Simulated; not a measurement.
# YN (F-43m): further runs

One crystal, YN, is run at these levels: HSE06 form with a typed share of exact exchange; tasks: single point.

All numbers are computed with an electronic-structure code; they aren't measurements. Logs are shortened: lines on timing, memory, paths and dates and some standing lists are left out, and cuts for length are marked.

### 1 The structure

The structure is cubic, space group F-43m (No. 216). Conventional cell: a = 5.296 Å, b = 5.296 Å, c = 5.296 Å, α = 90.00°, β = 90.00°, γ = 90.00°. Y (site symmetry -43m) has 4 N at 2.29 Å as nearest neighbours. N (site symmetry -43m) is surrounded by 4 Y at 2.29 Å.

The cell comes from a database or a generator and needn't be the stable form of this composition.

### 2 Single point, HSE06 form with a typed share of exact exchange

input

```
crystal:
  lattice:
    - [0.0, 2.647993, 2.647993]
    - [2.647993, 0.0, 2.647993]
    - [2.647993, 2.647993, 0.0]
  atoms:
    - { symbol: "Y", position: [0.0, 0.0, 0.0] }
    - { symbol: "N", position: [0.25, 0.25, 0.25] }
hamiltonian:
  xc: { exchange: pbe, correlation: pbe, exx: { coeff: 0.05, omega: 0.2 } }
  pseudopotentials: { kind: paw }
kpoints:
  mp_grid: { grid: [5, 5, 5] }
scf:
  occupations: { method: fermi_dirac, width: 0.05 }
output:
  forces: true
  stress: true
  eigenvalues: true
```

Potentials or basis: built-in PAW.

What it wrote:

```text
Warning: output.stress: scf.convergence.dr2_threshold = 1e-7 eV (the SCF's general default) is looser than the 2e-10 eV advised for a printed stress (1e-10 eV for each atom of the cell: 2). What an SCF threshold leaves in a stress goes as its square root, and in the free energy as the threshold itself, and one threshold admits the most on a small cell: of the crystals measured, under no hybrid functional and no lock of the moments, on runs that ended without the residual-converged pass, on stresses that held no estimate of that error, the worst erred by over 100 MPa in a component at 1e-7 eV an atom and by under 5 at 1e-10. Set scf.convergence.dr2_threshold to 2e-10 eV or tighter. The threshold is an SCF's pass mark: one that does not reach it within its budget of iterations ends unconverged, or closes short of it on a stop that the run arms, and scf.convergence.dr2_threshold's page says what that costs each kind of run
Warning: output.stress: scf.exx.energy_threshold = 1e-6 eV is looser than the 2e-8 eV advised for a stress under a hybrid functional (1e-8 eV for each atom of the cell: 2). Every SCF of the exchange loop can meet its threshold on dr2 while the loop round them stops early: no threshold on dr2 bounds what that leaves in the stress. Set scf.exx.energy_threshold to 2e-8 eV or tighter. The threshold is the loop's pass mark: a loop that does not reach it within its budget of cycles ends unconverged, and scf.exx.energy_threshold's page has the law
GPUs: using 1 of 1 available (devices: 1).
Engine: dft, x86_64-unknown-linux-gnu
Pseudopotentials: kind: paw
Pseudopotential: Y, paw, valence charge 11, recommended cutoff 420 eV (normal), Y.paw
Pseudopotential: N, paw, valence charge 5, recommended cutoff 420 eV (normal), N.paw
Functional definition: unnamed
  parameter a_1 = 0.05
  parameter omega_1 = 0.2/angstrom
  exchange = pbe_x + (-a_1)*pbe_x_sr(omega_1) + a_1*exact_x_sr(omega_1)
  correlation = pbe_c
device memory: the entry about to start is reckoned to put 0.5 GiB on a device that reports 71.8 GiB free (of which the cap on the GPU budget leaves the run 18.0 GiB)
GPU FFT provider: cuFFT
GPU libraries: cuBLAS 13.8.2, cuFFT 12.4.0, cuSOLVER 12.3.4
Crystal: 2 atoms, lattice volume = 37.135 Å³
Basis set: ecut = 420 eV, 725 PW (Γ), exchange–correlation on 54×54×54 points (8 copies of the dense FFT grid, shifted against one another)
Bands: 12, of which v1, the nominal top of the filled ones, is band 8 counted from 1 (7 counted from 0)
Symmetry: 24 space group operations
Space group: F-43m (ITA 216), of the structure as read, at distance tolerance 3.3e-5 Å
k-points: 10 of 125 (time reversal used)
Non-local potential: Y, projectors of the file, l = 0: 3, l = 1: 2, l = 2: 2, l = 3: 1
Non-local potential: N, projectors of the file, l = 0: 2, l = 1: 2, l = 2: 1
PAW form: soft (Blöchl's): semilocal exchange-correlation on the pseudo side does not see the compensation charge
PAW frozen core: Y, regenerated for the run's functional, and the local potential with it (the file was generated under x = pbe(κ = 0.804, μ = 0.2195149727645171), c = pbe(β = 0.06672455060314922))
PAW frozen core: N, regenerated for the run's functional, and the local potential with it (the file was generated under x = pbe(κ = 0.804, μ = 0.2195149727645171), c = pbe(β = 0.06672455060314922))
PAW one-centre angular grid: Y, 590 points (default); XC on 64 Gauss nodes
PAW one-centre angular grid: N, 110 points (default); XC on 64 Gauss nodes
Initial density: superposition of atomic densities (neutral atoms: chi_scale 0, normalization atom), corrected by the library's trained network
Initial wavefunctions: pseudopotential atomic-orbital guess
GPU buffer pool allocated for 19683 grid points (all kernels)
GPU transforms: local potential and band sums: pruned to the plane-wave sphere, on 25×25×25
[... 24 lines left out ...]
SCF 2 converged in 6 iterations: F = -4236.047861 eV  dr2 = 5.55e-8
hybrid outer 1: dexx = +6.938e-5 eV, tail = 1.30e-7 eV
GPU FFT provider: cuFFT
GPU libraries: cuBLAS 13.8.2, cuFFT 12.4.0, cuSOLVER 12.3.4
GPU buffer pool allocated for 19683 grid points (all kernels)
GPU transforms: local potential and band sums: pruned to the plane-wave sphere, on 25×25×25
Exchange kernel: α = 0.0500, screened, ω = 0.2000 Å⁻¹, Wigner–Seitz truncation, v(0) = 1122.4246 eV·Å³, q-mesh 5×5×5, nearest image of the exchange supercell L = 18.72 Å, pair-density grid 15×15×15, without the augmentation charges, whose exchange is taken in its separable form by FFT convolution over the k-point mesh (sized by the pseudopotential files, 24×24×24 at the most), smooth part of the exact exchange by density-matrix convolution in up to 1.31 GiB of GPU memory as planned if the GPU has room (build and FFT work areas not counted)
Frozen-core exchange: fock
SCF iter   1: F=—  HF=-4236.047862 eV  |F-HF|=—  |Δ(HF+E_count)|=         —  Δρ=1.12e-5  dr2=3.81e-8  ethr=4.07e-9  ⟨swp⟩=6.5  Hψ=360  notcnv=0
preconditioner: auto → none  [insulator: Δε(μ)=2.430 eV  Ē_g=16.719 eV  σ=0.050 eV  W_gap=1.00  n_scr=8 (ndim 8)  ℏωp=22.8 eV  f_vac=0.000  D(μ)=0.00/eV (n_scr^D=0)]
SCF iter   2: F=-4236.047862 eV  HF=-4236.047862 eV  |F-HF|=2.50e-9  |Δ(HF+E_count)|=   4.34e-9  Δρ=3.99e-6  dr2=2.32e-9  ethr=2.37e-10  ⟨swp⟩=3.0  Hψ=226  notcnv=0
SCF 3 converged in 2 iterations: F = -4236.047862 eV  dr2 = 2.32e-9
  Residual-converged pass: ⟨swp⟩=3.0  Hψ=262  notcnv=0  max |occ|·‖R‖ = 2.4e-6 eV (tolerance 2.4e-6 eV)  dr2=2.46e-9  dr2_onsite=1.89e-10  max |Δocc| = 5.2e-19
hybrid outer 2: dexx = +1.335e-9 eV, tail = 4.96e-9 eV, Δε = 1.33e-4 eV (about 2.52e-5 eV left of the loop's levels)
hybrid SCF converged: 2 outer / 8 inner (+2 warm-up), last move |dexx| = 1.34e-9 eV, tail = 4.96e-9 eV
Stability not checked: this state was not tested for a lower state beside it, because the functional holds exact exchange (a hybrid, or Hartree-Fock), whose exchange loop this test does not read (fock_operator; see scf.lower_state_search)
Free energy (F): -4236.047862 eV
Frozen-core exchange: fock
Harris-Foulkes:  -4236.047862 eV  (|F-HF|=2.50e-9)
Internal energy: -4236.047862 eV  (E = F + TS)
E sigma→0 (E₀):  -4236.047862 eV
Fermi energy:    9.190075 eV
--- Per-component energies (eV) ---
  E_band       = -106.244235
  E_kinetic    = 435.877681
  E_local      = -816.428252  (includes V_loc(G=0)·N_el)
  E_nonlocal   = 95.169985
  E_hartree    = 266.734765
  E_xc         = -225.362446
  E_vxc        = -265.736596  (∫ρ·V_xc dr)
  E_exx        = -8.138017  (= α·E_x^exact, valence–valence)
  E_paw        = -2953.870348  (= ΣΔE_a)
  E_vpaw       = -72.320408  (= ΣTr[D̂ρ^β])
  E_aug_tail   = 0.000095  (compensation charges beyond the density's cutoff)
  E_ewald      = -1029.950987
  E_core_change = -0.080338  (= ΣΔE_core)
  E_smearing   = -0.000000  (= −TS)
  E_closure    = 0.000000  (closes the sum)
  Σ components = -4236.047862   (vs F -4236.047862, Δ=0.00e0)
--- Forces (eV/Å), atoms counted from 1 ---
  atom   1  Y      0.00000000    -0.00000000     0.00000000
  atom   2  N     -0.00000000     0.00000000    -0.00000000
  max |Σ_I F_I| component: 3.70e-17 eV/Å
--- Stress (GPa, compression-positive) ---
       -1.408981       0.000000      -0.000000
       -0.000000      -1.408981       0.000000
       -0.000000       0.000000      -1.408981
  P = ⅓ Tr σ = -1.4090 GPa (-14.090 kbar)
--- Band table (eV; the first three rows and the last of 10) ---
  k-point 0: bands = ["-32.7719", "-12.3833", "-12.3833", "-12.3833", "-3.9891", "6.5632", "6.5632", "6.5632", "10.3132", "13.7817", "13.7817", "16.8820"]
  k-point 1: bands = ["-32.7546", "-12.6209", "-12.4098", "-12.4098", "-3.6867", "6.1835", "6.7669", "6.7669", "11.7555", "13.3968", "13.3968", "16.1864"]
  k-point 2: bands = ["-32.7264", "-12.9728", "-12.4520", "-12.4520", "-3.2907", "6.4048", "7.0253", "7.0253", "12.7046", "13.7795", "13.7795", "15.2430"]
  k-point 9: bands = ["-32.7091", "-12.9388", "-12.6646", "-12.5470", "-3.0182", "6.3043", "7.1005", "7.8826", "10.9121", "12.8804", "14.6803", "16.2865"]
```

It took 6.4 s on 1 × NVIDIA H100 80GB HBM3 with 2 threads of AMD EPYC 7R13 (Zen 3), shared host; peak memory 1.5 GiB.

What came out:

| Quantity | Value |
| --- | --- |
| Free energy | -4236.0479 eV |
| Pressure | -1.4 GPa |
| Band gap on the k mesh | 2.43 eV, indirect (least direct gap 2.69 eV) |

Caveat: odd divisions of the mesh miss points on the zone boundary, where band edges often lie, so the gap on the mesh can be too wide; the PAW data sets come from PBE, with cores solved anew for the run's functional, which leaves a small shift of forces and pressure; the thresholds are loose for stress.

[end of part 1 of 2]
